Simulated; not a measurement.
# MnF3: a series of runs, part 2 of 2

Aim: follow a series of runs on MnF3 and read the state that each reaches.

DFT, PAW plane waves, r2scan+U. The steps go on from the part before.

## 3. A run

File input.yaml:

```yaml
crystal:
  lattice:
    - [4.452, -2.5185, 0.0]
    - [4.452, 2.5185, 0.0]
    - [-3.18228848, 0.0, 4.47754184]
  atoms:
    - { symbol: Mn, position: [0.0, 0.5, 0.5], spin: 4.5 }
    - { symbol: Mn, position: [0.5, 0.0, 0.0], spin: -4.5 }
    - { symbol: F, position: [0.84, 0.768, 0.232] }
    - { symbol: F, position: [0.232, 0.16, 0.268] }
    - { symbol: F, position: [0.16, 0.232, 0.768] }
    - { symbol: F, position: [0.768, 0.84, 0.732] }
    - { symbol: F, position: [0.633, 0.367, 0.25] }
    - { symbol: F, position: [0.367, 0.633, 0.75] }
  symmetry: { tolerance: 0.0003 }
hamiltonian:
  xc: r2scan
  pseudopotentials: { kind: paw, paw: { folder: soft_1 } }
  hubbard: { sites: [{ species: Mn, l: d, u_eff: 2.7 }] }
basis:
  ecutwfc: 500
magnetization:
  spin_polarized: true
scf:
  occupations: { method: fermi_dirac, width: 0.05 }
kpoints:
  mp_grid: { grid: [5, 5, 5], shift: [0, 0, 0] }
output:
  forces: true
  stress: true
  eigenvalues: true
  write_density: true
  write_potential: true
  elf: true
  volumetric_format: npy
```

On the command line:

```sh
$ dft run input.yaml --threads 2 --pin off --max-ram 5632MiB --backend cpu --events-out ev --progress --plain --runs-dir out
```

Log:

```text
Warning: RAYON_NUM_THREADS=2 ignored (pool sized by the plan → 2); use --threads N
Mn: projections on atomic orbitals take those of the free atom [Ne] 3s2 3p6 3d5 4s2, of charge +0.00 (hamiltonian.pseudopotentials.projection_atoms); the dataset's partial waves leave at most 9.1e-7 of an orbital's norm unspanned inside its sphere
F: projections on atomic orbitals take those of the free atom [He] 2s2 2p5, of charge +0.00 (hamiltonian.pseudopotentials.projection_atoms); the dataset's partial waves leave at most 1.6e-8 of an orbital's norm unspanned inside its sphere
Engine: dft, x86_64-unknown-linux-gnu
Pseudopotentials: kind: paw
Pseudopotential: Mn, paw, valence charge 15, recommended cutoff 500 eV (meta_gga), <dir>
Pseudopotential: F, paw, valence charge 7, recommended cutoff 500 eV (meta_gga), <dir>
Functional definition: r2SCAN
  parameter k0 = 0.174
  parameter k1 = 0.065
  parameter a1 = 4.9479
  exchange = r2scan_x(k0 = k0, k1 = k1, a1 = a1)
  correlation = r2scan_c
Crystal: 8 atoms, lattice volume = 100.408 Å³
Basis set: ecut = 500 eV, 2551 PW (Γ), exchange–correlation on 160×160×180 points (64 copies of the dense FFT grid, shifted against one another)
Bands: 49, of which v1, the nominal top of the filled ones, is band 36 counted from 1 (35 counted from 0)
Symmetry: 2 space group operations
Space group: P-1 (ITA 2), of the structure as read, at distance tolerance 1.4e-3 Å
Magnetic group: BNS 15.89 (UNI 96), of the structure as read, at distance tolerance 1.4e-3 Å
k-points: 63 of 125
Non-local potential: Mn, projectors of the file, l = 0: 3, l = 1: 2, l = 2: 3, l = 3: 1
Non-local potential: F, projectors of the file, l = 0: 2, l = 1: 2, l = 2: 1
PAW form: soft (Blöchl's): semilocal exchange-correlation on the pseudo side does not see the compensation charge
PAW frozen core: Mn, regenerated for the run's functional (the file was generated under x = pbe(κ = 0.804, μ = 0.2195149727645171), c = pbe(β = 0.06672455060314922))
PAW frozen core: F, regenerated for the run's functional (the file was generated under x = pbe(κ = 0.804, μ = 0.2195149727645171), c = pbe(β = 0.06672455060314922))
PAW one-centre angular grid: Mn, 590 points (default); XC on 160 Gauss nodes
PAW one-centre angular grid: F, 302 points (default); XC on 160 Gauss nodes
Initial density: superposition of atomic densities (chi_scale 0.1, normalization cell, long waves kept (reshape's long-wave potential 0.04 eV rms))
Starting moments: Σ|m| = 9 μB on 2 of 8 sites
Starting magnetic order: altermagnet, d-wave, bulk spin-momentum locking; spin-degenerate plane through Γ normal to [1 -1 0] of the run's lattice
Initial wavefunctions: pseudopotential atomic-orbital guess
Functional: x = r2scan, c = r2scan; τ floored in thin density (d = 2e-4 eV/Å³)
SCF iter   1: F=—  HF=-12682.184594 eV  |F-HF|=—  |Δ(HF+E_count)|=         —  Δρ=2.14e-1 (↑2.14e-1 ↓2.14e-1)  dr2=1.62e2  dr2_τ=7.73e-1  dr2_m=4.28e0  M=-0.000 μB ∫|m|=6.594 μB  β_m=0.30  ethr=3.10e-3  ⟨swp⟩=6.0  Hψ=23649  notcnv=0  defer=56
preconditioner: auto → Kerker (q_TF=auto, 2.581 Å⁻¹)  [metal: Δε(μ)=0.021 eV  Ē_g=15.523 eV  σ=0.050 eV  W_gap=0.11  n_scr=26 (ndim 8)  ℏωp=27.7 eV  f_vac=0.131  D(μ)=8.05/eV (n_scr^D=92)]
spin=Collinear: Kerker preconditioning applied to the charge; magnetization (m = ρ↑ − ρ↓) channel mixes plain (no charge-response kernel on spin).
SCF iter   2: F=—  HF=-12666.147229 eV  |F-HF|=—  |Δ(HF+E_count)|=    1.60e1  Δρ=4.58e-2 (↑4.58e-2 ↓4.58e-2)  dr2=2.85e0  dr2_τ=3.96e-1  dr2_m=5.91e-1  M=0.000 μB ∫|m|=8.307 μB  β_m=1.00  ethr=3.10e-3  ⟨swp⟩=4.0  Hψ=15240  notcnv=0  defer=432  κ⁻¹=1.0e0(r=1)
preconditioner: auto → Resta (q_TF=auto, 2.581 Å⁻¹)  ε∞=3.6  [insulator: Δε(μ)=0.944 eV  Ē_g=17.144 eV  σ=0.050 eV  W_gap=1.00  n_scr=26 (ndim 8)  ℏωp=27.7 eV  f_vac=0.115  D(μ)=0.00/eV (n_scr^D=0)  ε∞_Penn≈3.6]
spin=Collinear: Resta preconditioning applied to the charge; magnetization (m = ρ↑ − ρ↓) channel mixes plain (no charge-response kernel on spin).
SCF iter   3: F=—  HF=-12667.471751 eV  |F-HF|=—  |Δ(HF+E_count)|=    1.32e0  Δρ=2.40e-2 (↑2.40e-2 ↓2.40e-2)  dr2=1.19e0  dr2_τ=2.02e-2  dr2_m=2.39e-2  M=-0.000 μB ∫|m|=8.264 μB  β_m=1.00  ethr=3.10e-3  ⟨swp⟩=2.0  Hψ=12380  notcnv=0  defer=850  κ⁻¹=1.9e-3(r=2)
SCF iter   4: F=—  HF=-12668.726675 eV  |F-HF|=—  |Δ(HF+E_count)|=    1.25e0  Δρ=8.91e-3 (↑8.91e-3 ↓8.91e-3)  dr2=2.13e-1  dr2_τ=5.32e-3  dr2_m=3.11e-3  M=0.000 μB ∫|m|=8.252 μB  β_m=0.30  ethr=1.65e-3  ⟨swp⟩=3.0  Hψ=10672  notcnv=0  defer=850
Mixer restart at iter 4: flushing history
spin-set hold released at iteration 4 (site moments contracting): the magnetisation degrees of freedom join the quasi-Newton model from the next iteration; the mixer history was flushed
SCF iter   5: F=—  HF=-12669.097315 eV  |F-HF|=—  |Δ(HF+E_count)|=   3.71e-1  Δρ=6.06e-3 (↑6.06e-3 ↓6.06e-3)  dr2=7.35e-2  dr2_τ=1.86e-3  dr2_m=4.14e-3  M=-0.000 μB ∫|m|=8.185 μB  β_m=0.30  ethr=2.96e-4  ⟨swp⟩=2.2  Hψ=8621  notcnv=0  defer=850  κ⁻¹=1.0e0(r=1)
SCF iter   6: F=—  HF=-12669.332979 eV  |F-HF|=—  |Δ(HF+E_count)|=   2.36e-1  Δρ=5.68e-3 (↑5.68e-3 ↓5.68e-3)  dr2=6.23e-2  dr2_τ=7.46e-4  dr2_m=5.83e-3  M=0.000 μB ∫|m|=8.140 μB  β_m=0.30  ethr=1.02e-4  ⟨swp⟩=2.0  Hψ=6508  notcnv=0  defer=850  κ⁻¹=4.4e-2(r=2)
SCF iter   7: F=—  HF=-12669.620047 eV  |F-HF|=—  |Δ(HF+E_count)|=   2.87e-1  Δρ=2.79e-3 (↑2.79e-3 ↓2.79e-3)  dr2=6.71e-3  dr2_τ=2.29e-4  dr2_m=4.54e-3  M=-0.000 μB ∫|m|=8.018 μB  β_m=0.30  ethr=8.66e-5  ⟨swp⟩=2.1  Hψ=10658  notcnv=0  defer=850  κ⁻¹=4.6e-3(r=3)
SCF iter   8: F=—  HF=-12669.623757 eV  |F-HF|=—  |Δ(HF+E_count)|=   3.71e-3  Δρ=1.87e-3 (↑1.87e-3 ↓1.87e-3)  dr2=2.13e-3  dr2_τ=1.04e-4  dr2_m=2.32e-3  M=0.000 μB ∫|m|=7.992 μB  β_m=0.30  ethr=9.32e-6  ⟨swp⟩=2.0  Hψ=5832  notcnv=0  defer=850  κ⁻¹=3.1e-3(r=4)
SCF iter   9: F=—  HF=-12669.626771 eV  |F-HF|=—  |Δ(HF+E_count)|=   3.01e-3  Δρ=4.97e-4 (↑4.97e-4 ↓4.97e-4)  dr2=2.61e-4  dr2_τ=8.64e-6  dr2_m=1.37e-4  M=0.000 μB ∫|m|=7.961 μB  β_m=0.30  ethr=2.96e-6  ⟨swp⟩=2.0  Hψ=10640  notcnv=0  defer=850  κ⁻¹=6.1e-5(r=5)
SCF iter  10: F=—  HF=-12669.627155 eV  |F-HF|=—  |Δ(HF+E_count)|=   3.84e-4  Δρ=2.07e-4 (↑2.07e-4 ↓2.07e-4)  dr2=6.24e-5  dr2_τ=1.85e-6  dr2_m=2.01e-5  M=0.000 μB ∫|m|=7.953 μB  β_m=0.30  ethr=3.63e-7  ⟨swp⟩=2.0  Hψ=8208  notcnv=0  defer=850  κ⁻¹=3.2e-5(r=6)
SCF iter  11: F=—  HF=-12669.627157 eV  |F-HF|=—  |Δ(HF+E_count)|=   1.52e-6  Δρ=8.61e-5 (↑8.61e-5 ↓8.61e-5)  dr2=6.87e-6  dr2_τ=2.76e-7  dr2_m=2.05e-6  M=0.000 μB ∫|m|=7.950 μB  β_m=0.30  ethr=8.66e-8  ⟨swp⟩=2.0  Hψ=9321  notcnv=0  defer=850  κ⁻¹=5.3e-6(r=7)
SCF iter  12: F=—  HF=-12669.627179 eV  |F-HF|=—  |Δ(HF+E_count)|=   2.23e-5  Δρ=3.54e-5 (↑3.54e-5 ↓3.54e-5)  dr2=1.57e-6  dr2_τ=4.39e-8  dr2_m=4.70e-7  M=0.000 μB ∫|m|=7.951 μB  β_m=0.30  ethr=9.54e-9  ⟨swp⟩=2.0  Hψ=9860  notcnv=0  defer=850  κ⁻¹=1.5e-6(r=8)
SCF iter  13: F=—  HF=-12669.627182 eV  |F-HF|=—  |Δ(HF+E_count)|=   2.44e-6  Δρ=2.19e-5 (↑2.19e-5 ↓2.19e-5)  dr2=7.20e-7  dr2_τ=1.36e-8  dr2_m=2.49e-7  M=0.000 μB ∫|m|=7.951 μB  β_m=0.30  ethr=2.17e-9  ⟨swp⟩=2.0  Hψ=9874  notcnv=0  defer=850  κ⁻¹=7.3e-7(r=8)
SCF iter  14: F=—  HF=-12669.627181 eV  |F-HF|=—  |Δ(HF+E_count)|=   2.83e-7  Δρ=1.24e-5 (↑1.23e-5 ↓1.24e-5)  dr2=1.46e-7  dr2_τ=4.63e-9  dr2_m=4.56e-8  M=0.000 μB ∫|m|=7.951 μB  β_m=0.30  ethr=1.00e-9  ⟨swp⟩=2.0  Hψ=9734  notcnv=0  defer=850  κ⁻¹=1.4e-7(r=8)
SCF iter  15: F=—  HF=-12669.627182 eV  |F-HF|=—  |Δ(HF+E_count)|=   3.55e-7  Δρ=6.63e-6 (↑6.61e-6 ↓6.63e-6)  dr2=6.24e-8  dr2_τ=1.67e-9  dr2_m=1.13e-8  M=0.000 μB ∫|m|=7.951 μB  β_m=0.30  ethr=1.39e-10  ⟨swp⟩=14.2  Hψ=42894  notcnv=0  κ⁻¹=1.7e-6(r=8)
SCF iter  16: F=-12669.627182 eV  HF=-12669.627182 eV  |F-HF|=5.28e-9  |Δ(HF+E_count)|=   6.96e-8  Δρ=2.59e-6 (↑2.59e-6 ↓2.59e-6)  dr2=6.12e-9  dr2_τ=2.91e-10  dr2_m=4.15e-9  M=0.000 μB ∫|m|=7.951 μB  ethr=8.67e-11  ⟨swp⟩=7.0  Hψ=31609  notcnv=0
SCF 1 converged in 16 iterations: F = -12669.627182 eV  dr2 = 6.12e-9
WARN: an SCF from ferromagnetic starting moments (-4.50, -4.50, 0.00, 0.00, 0.00, 0.00, 0.00, 0.00 Bohr magnetons, atom by atom) was not made, by what the run has read of turns of its moments that order reads lower: the deck asks for what bars it, or types moments that do (magnetization.spin_polarized, in the input reference, names some of the keys), or the run goes by scf.lower_state_search: light, the default, which as a rule tries one only behind a close that has lost an order of both signs, or on which an open d or half-filled 4f shell of a PAW file has lost a moment that was set nearer to Hund's than to what is left; or, under a Hubbard U, one that names an f shell that the input leaves bare beside given moments, or a larger moment for a shell of low spin that is given one. standard, with a start from the atoms, tries one behind each close (in a relaxation, ahead of its steps or at their end). To set out from that order, type those moments (crystal.atoms[].spin; where shells were raised to Hund's moment, beside crystal.symmetry.detect: false) under scf.lower_state_search: light. The bands of the close that named these starting moments, or of the one ahead of a search that led to it (under cold or Methfessel-Paxton smearing those of the Gaussian ahead of it) read a cost of -74.24 meV for the turn to them, carried on from a small turn (-74.24 by the pairs of d shells alone)
this state was not tested for a lower state beside it, because the mixer in use, unlike msr1, does not test its closes by its own steps (another_mixer; see scf.mixing.algorithm and scf.lower_state_search)
SCF converged after 16 iterations
Magnetization: 0.0000 μB (36.0000 up, 36.0000 down)
Absolute magnetization: 7.9650 μB (∫|ρ↑−ρ↓|, with the PAW one-centre terms)
Spin contamination: 4.0168 ħ² per cell (⟨S²⟩ above its minimum at these occupations)
Per-site moments (μB) at R_I (Å): [(3.2201661517853517, 0.7402799394967577), (-3.2201661213077872, 0.7402799394967577), (0.01972462259188164, 0.7402799394967577), (-0.01972463438752839, 0.7402799394967577), (0.019724622591881576, 0.7402799394967577), (-0.01972463438752846, 0.7402799394967577), (1.597365175566409e-8, 0.787697496824197), (1.5973651840707132e-8, 0.7876974968241971)]
Free energy (F): -12669.627182 eV
Harris-Foulkes:  -12669.627182 eV  (|F-HF|=5.28e-9)
Internal energy: -12669.627182 eV  (E = F + TS)
E sigma→0 (E₀):  -12669.627182 eV
Fermi energy:    3.957979 eV
--- Per-component energies (eV) ---
  E_band       = -1139.358122
  E_kinetic    = 1815.712978
  E_local      = -9690.504232  (includes V_loc(G=0)·N_el)
  E_nonlocal   = 1430.766720
  E_hartree    = 3696.241304
  E_xc         = -662.203660
  E_vxc        = -973.616975  (∫ρ·V_xc dr)
  E_hubbard    = 1.921595  (on-site DFT+U / exact-exchange correction)
  E_vhub       = -9.171900  (the Hubbard potential's part of the band-sum identity)
  E_paw        = -3915.520994  (= ΣΔE_a)
  E_vpaw       = -1176.162675  (= ΣTr[D̂ρ^β])
  E_aug_tail   = 0.001896  (compensation charges beyond the density's cutoff)
  E_vtau       = 71.135687  (kinetic-family band-sum trace: ∫τ·v_τ [+ j·A + Jᵃ·Aᵃ] dr)
  E_ewald      = -5345.288353
  E_core_change = -0.754435  (= ΣΔE_core)
  E_smearing   = -0.000000  (= −TS)
  E_closure    = 0.000000  (closes the sum)
  Σ components = -12669.627182   (vs F -12669.627182, Δ=0.00e0)
--- Forces (eV/Å), atoms counted from 1 ---
  atom   1  Mn     0.00000000     0.00000000     0.00000000
  atom   2  Mn     0.00000000     0.00000000     0.00000000
  atom   3  F      0.07979048    -0.39422747     0.28192720
  atom   4  F     -0.07979085    -0.39422681    -0.28192661
  atom   5  F     -0.07979048     0.39422747    -0.28192720
  atom   6  F      0.07979085     0.39422681     0.28192661
  atom   7  F     -0.00000048     0.06034317    -0.00000038
  atom   8  F      0.00000048    -0.06034317     0.00000038
  max |Σ_I F_I| component: 0.00e0 eV/Å
--- Stress (GPa, compression-positive) ---
        2.068340      -0.000001      -0.160716
       -0.000001       4.385151      -0.000003
       -0.160568      -0.000003       3.532046
  P = ⅓ Tr σ = 3.3285 GPa (33.285 kbar)
--- Band table (eV; the first three rows and the last of 126) ---
  k-point 0 ↑: bands = ["-81.6558", "-76.2226", "-49.1415", "-49.1055", "-49.0431", "-44.5071", "-43.6850", "-42.8689", "-20.8170", "-20.1175", "-20.0955", "-20.0378", "-19.9193", "-19.8758", "-3.3728", "-3.0880", "-2.9089", "-2.5980", "-2.4348", "-2.2186", "-1.8168", "-1.7617", "-1.4353", "-0.0043", "0.0116", "0.2267", "0.4127", "0.5356", "0.5394", "0.6554", "0.7164", "0.7747", "0.8659", "1.1510", "1.2938", "2.1622", "5.2536", "7.7925", "7.9025", "7.9834", "8.4938", "9.1451", "10.3807", "15.6675", "16.7925", "17.3876", "17.7347", "18.2061", "18.3981"]
  k-point 1 ↑: bands = ["-81.6558", "-76.2226", "-49.1415", "-49.1055", "-49.0431", "-44.5071", "-43.6851", "-42.8689", "-20.7496", "-20.1701", "-20.0955", "-20.0327", "-19.9401", "-19.8853", "-3.2389", "-2.9741", "-2.8886", "-2.5450", "-2.3657", "-2.1016", "-1.9101", "-1.7937", "-1.4769", "-0.1573", "-0.1206", "0.0924", "0.1017", "0.4059", "0.5078", "0.6060", "0.7059", "0.7440", "1.0491", "1.2836", "1.3219", "2.3285", "5.3749", "7.7904", "7.9030", "7.9726", "8.4125", "9.0665", "10.8082", "15.0287", "16.7271", "17.3830", "17.6793", "18.0371", "18.7200"]
  k-point 2 ↑: bands = ["-81.6558", "-76.2226", "-49.1415", "-49.1055", "-49.0431", "-44.5071", "-43.6851", "-42.8689", "-20.5703", "-20.3452", "-20.0730", "-20.0449", "-19.9528", "-19.9040", "-3.0429", "-2.8919", "-2.5788", "-2.4198", "-2.2787", "-2.1302", "-1.9828", "-1.7206", "-1.4637", "-0.7469", "-0.4851", "-0.3505", "0.2167", "0.3054", "0.4328", "0.5603", "0.6694", "0.7762", "1.2082", "1.3081", "1.4195", "2.5793", "5.5817", "7.7836", "7.8957", "7.9486", "8.2679", "8.9067", "11.9827", "13.5538", "17.1016", "17.5364", "17.6262", "18.0247", "18.1883"]
  k-point 62 ↓: bands = ["-81.6558", "-76.2227", "-49.1415", "-49.1055", "-49.0431", "-44.5072", "-43.6851", "-42.8689", "-20.5356", "-20.2658", "-20.1513", "-20.0237", "-19.9943", "-19.9231", "-3.4869", "-2.9349", "-2.7801", "-2.6436", "-2.1136", "-1.6514", "-1.5322", "-1.4355", "-1.3838", "-0.7051", "-0.3588", "-0.1509", "-0.0556", "0.0960", "0.2072", "0.4373", "0.4945", "0.7375", "1.2590", "1.3703", "1.5348", "2.5051", "5.3635", "7.8014", "7.8838", "7.9415", "8.2224", "8.9991", "13.3712", "14.6093", "14.8610", "15.3587", "17.5421", "17.9685", "18.3228"]
Occupation matrices written to <dir>
```

Caution: the run may have ended on a state that is not the lowest.

It took 52 s on 2 threads of Intel Xeon Platinum 8488C (Sapphire Rapids), shared host; peak memory 1.3 GiB.

The maps below are laid out on this run's own conventional cell (a, b, c = 8.904, 5.037, 5.493 Å).

Density in a lattice plane of the grid's cell (edges 8.90 and 5.04 Å, at 0.250 of the third edge), which holds F.

Ten even steps from ' ' (0.01 e/Å³) to '@' (12.20 e/Å³):
```
      ..****..        --%%--        ..****..    
        ....          ==@@==          ....      
                      ..::..                    
                                                
              ....              ....            
..          ::%%##..          ..##%%::          
%%--        ..****..          ..****..        --
@@==          ....              ....          ==
::..                                          ..
                                                
        ....                          ....      
      ..##%%::          ..          ::%%##..    
```
Columns run along the first of these edges and rows up along the second, over one cell in 24 and 12 even steps from the bottom left corner. Atoms in the plane (fractional): F at (0.30, 0.46), F at (0.80, 0.96), F at (0.20, 0.96), F at (0.70, 0.46), F at (0.00, 0.37), F at (0.50, 0.87).

ELF in the same plane.

Ten even steps from '0' (0.00) to '9' (0.82):
```
017988950189898105988971
004899610189698101699840
000232000049994000023200
000000132103530123100000
641004899720002799840014
995006978960006987960059
898105988971017988950189
698101699840004899610189
994000023200000232000049
530123100000000000132103
002799840014641004899720
006987960059995006978960
```
Columns run along the first of these edges and rows up along the second, over one cell in 24 and 12 even steps from the bottom left corner. Atoms in the plane (fractional): F at (0.30, 0.46), F at (0.80, 0.96), F at (0.20, 0.96), F at (0.70, 0.46), F at (0.00, 0.37), F at (0.50, 0.87).

Both are smooth fields of the valence electrons: close to the nuclei they are not physical.

Spin density (up less down) in a lattice plane of the grid's cell (edges 8.90 and 5.04 Å, at 0.250 of the third edge), which holds F.

Values in e/Å³, 6 rows by 12 columns:
```
 0.00  0.00 -0.01  0.00 -0.04  0.01  0.00 -0.01  0.04  0.00  0.01  0.00
 0.00  0.00  0.00 -0.01 -0.02 -0.01  0.00  0.01  0.02  0.01  0.00  0.00
 0.00  0.00  0.00 -0.01  0.00  0.00  0.00  0.00  0.00  0.01  0.00  0.00
 0.00 -0.01  0.04  0.00  0.01  0.00  0.00  0.00 -0.01  0.00 -0.04  0.01
 0.00  0.01  0.02  0.01  0.00  0.00  0.00  0.00  0.00 -0.01 -0.02 -0.01
 0.00  0.00  0.00  0.01  0.00  0.00  0.00  0.00  0.00 -0.01  0.00  0.00
```
Columns run along the first of these edges and rows up along the second, over one cell in 12 and 6 even steps from the bottom left corner. Atoms in the plane (fractional): F at (0.30, 0.46), F at (0.80, 0.96), F at (0.20, 0.96), F at (0.70, 0.46), F at (0.00, 0.37), F at (0.50, 0.87).

Maxima of ELF outside the ion cores: 0.83 in the shell around F, 0.6 Å from F; 0.83 beside F, off the lines to its neighbours, 0.6 Å from F.

## 4. The runs at a glance

What follows sums up all 2 parts.

| step | level | volume (Å³/atom) | pressure (GPa) | gap on the mesh (eV) | largest spin moment (μB) | time |
| --- | --- | --- | --- | --- | --- | --- |
| 2 | DFT, PAW plane waves, r2scan+U | 12.551 | 3.7 |  | 3.27 | 38 s |
| 3 | DFT, PAW plane waves, r2scan+U | 12.551 | 3.3 | 2.53 | 3.22 | 52 s |

Each row holds for the state that its run reached, which need not be the ground state, so the rows aren't joined into a trend here.
